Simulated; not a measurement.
# Structures of ZrSi: which is lowest?

Plane-wave DFT with scalar-relativistic PAW potentials, cutoff 420 eV, Γ-centred meshes chosen by cell and gap, Gaussian smearing with energies taken to zero width. Every cell was relaxed (cell and atoms) in a run of its own, within the symmetry of its start. Functional: PBEsol.

Relaxed structures (starts from databases or built by putting these elements on another compound's sites):
A. Cmcm, 4 atoms in the computed cell, a = 3.730 Å, b = 9.881 Å, c = 3.742 Å; sites (symmetry × multiplicity) Zr m2m × 4, Si m2m × 4; start: database
B. Pnma, 8 atoms in the computed cell, a = 6.945 Å, b = 3.773 Å, c = 5.277 Å; sites (symmetry × multiplicity) Zr .m. × 4, Si .m. × 4; start: built

Problem. Rank them by energy. Could pressure change the order?

Solution.
```tsv
structure	group	E − E(lowest) (meV/atom)	V (Å³/atom)	gap on mesh (eV)
A	Cmcm	0.0	17.24	0.00
B	Pnma	1.6	17.28	0.00
```

A and B are level within the 5 meV/atom that separate runs leave open. The two lowest differ in volume by under 3 %, too little for a first-order estimate of what pressure does to that pair (other pairs aren't weighed here). Other structures may lie lower than all of these, and vibrations aren't counted.

Of two timed runs behind this (PBEsol cell relaxation; inputs of 4 to 8 atoms), the shorter needed 59 s of wall time and the longer 2.4 min, on 1 to 2 threads of Arm Neoverse V1 or Intel Xeon 6975P-C (Granite Rapids). The hosts were shared, so the times are rough. The program was a development build.
